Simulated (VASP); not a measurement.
# InRh under changes of volume

One of the cells (15.847 Å³/atom); the others are scaled copies at fixed shape and fractional positions:

```xyz
2
Lattice="3.1646 0.0000 0.0000 0.0000 3.1646 0.0000 0.0000 0.0000 3.1646" Properties=species:S:1:pos:R:3 pbc="T T T"
In    1.5823    1.5823    1.5823
Rh    0.0000    0.0000    0.0000
```

```yaml
Program: VASP 6.6.1
Functional: LDA
Potentials_or_basis: VASP PAW LDA potentials, release 64 (In_d, Rh_pv)
Cutoff: 520 eV
k_mesh: 8 × 8 × 8
Occupations: fermi-dirac, width 0.05 eV
Spin: no spin polarisation
```

| volume (Å³/atom) | energy over the lowest point (meV/atom) | pressure (GPa) |
| --- | --- | --- |
| 15.213 | 16.27 | 8.4 |
| 15.530 | 3.90 | 3.9 |
| 15.847 | 0.00 | -0.1 |
| 16.164 | 3.60 | -3.7 |
| 16.481 | ? | ? |

Question: What does the run at 16.481 Å³/atom give?

Answer: Energy over the lowest point 13.80 meV/atom; pressure -6.8 GPa.

Worked out: A Birch-Murnaghan fit of order 2 (a polynomial in V^(-2/3)) to the other rows has its minimum at 15.85 Å³/atom with B0 = V·E''(V) = 191 GPa. It gives 14.11 meV/atom at 16.481 Å³/atom, against the run's 13.80, and -dE/dV = -6.9 GPa, against -6.8.

Energies are extrapolated to zero smearing.

Cost: 5 timed runs behind this (LDA equation of state; inputs of 2 atoms) needed 6.7 to 11 s of wall time each (median 7.2 s), on one MPI rank of Intel Xeon Platinum 8559C (Emerald Rapids). Launch command: `mpirun -np 1 vasp_std > vasp.out`. The hosts were shared with other jobs.
